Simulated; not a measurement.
## Na$_{2}$S: strain energy, fitted

Na$_{2}$S, Fm-3m, a = 6.567 Å. The program: PBE, PAW, 420 eV, Γ-centred 6×6×4 mesh on 6 atoms, Gaussian smearing 0.02 eV; no spin polarisation. Series: shear of c along a, cell held, atoms relaxed; x is the strain in per cent (engineering shear). The axes a, b, c are those of the computed cell (4.644, 4.644, 6.567 Å), along [1 1 0], [-1 1 0], [0 0 1] of the cell named above. y is the free energy over the unstrained cell, V0 = 23.603 Å³/atom. Symmetry makes y even in x.

```tsv
x (%)	y (meV/atom)
0.0	0.00
2.0	0.52
4.0	2.05
6.0	4.59
8.0	?
12.0	18.04
```

Q: Fit y = c2 x² + c4 x⁴ to the other rows, turn c2 into a modulus, and predict the missing energy.

A: Least squares on the rows shown. y = 0.12832 x² − 2.1149×10⁻⁵ x⁴. In eV per unit strain² c2 is 1.283; this is the shear stiffness (E = ½ C V0 γ²): 2 × 1.283 × 160.2 / (23.603) = 17.4 GPa. At x = 8.0 the fit asked for gives 8.13 meV/atom. The run gave 8.12 meV/atom, so the fit is 0.01 meV/atom too high, a small miss on the scale of the series.

Run times: 12 of the runs behind this (inputs of 6 atoms) needed 11 to 64 s of wall time each (median 52 s), on one thread (processor not recorded). Of these: PBE single point, 11 s; PBE relaxation (5 runs), 44 to 61 s each. The times give a sense of scale, and aren't a controlled comparison. The program was a development build.
